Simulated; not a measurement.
Lattice vibrations of MnPt at Γ

These are results of DFT PBE, scalar-relativistic, plane waves, PAW, not measurements. Cutoff 420 eV, 20×20×16 k-points (Γ-centred), Gaussian smearing of 0.20 eV. Collinear spin, site moments 3.9, 0.4 μB. Phonons by linear response, acoustic sum rule imposed.

Equilibrium structure at this level:
```yaml
crystal:
  lattice:
    - [2.93619, 0.00000, 0.00000]
    - [0.00000, 2.93619, 0.00000]
    - [0.00000, 0.00000, 3.50593]
  atoms:
    - { symbol: Mn, position: [0.00000, 0.00000, 0.00000] }
    - { symbol: Pt, position: [0.50000, 0.50000, 0.50000] }
```

It was relaxed at this level from a cell as deposited in COD. In a metal, frequencies depend on the k mesh and the smearing, soft modes most. Spin–orbit coupling is left out, which matters for heavy elements.

Optical modes at Γ:
```
frequency (THz)  degeneracy
           5.16           2
           6.28           1
```

All 3 optical modes at Γ are real: no displacement of atoms at fixed cell lowers the energy to second order. Strains and modes at other wave vectors aren't tested by this run.

Timing: the PBE phonon run behind this needed 7.6 min (wall time) on one thread of AMD EPYC 9R45 (Zen 5), with a peak memory of 2.3 GiB. Launch command: `dft run input.yaml --threads 1 --pin off --max-ram 2560MiB --backend cpu --events-out ev --progress --plain --runs-dir out`. The host was shared with other jobs. The program was a development build.
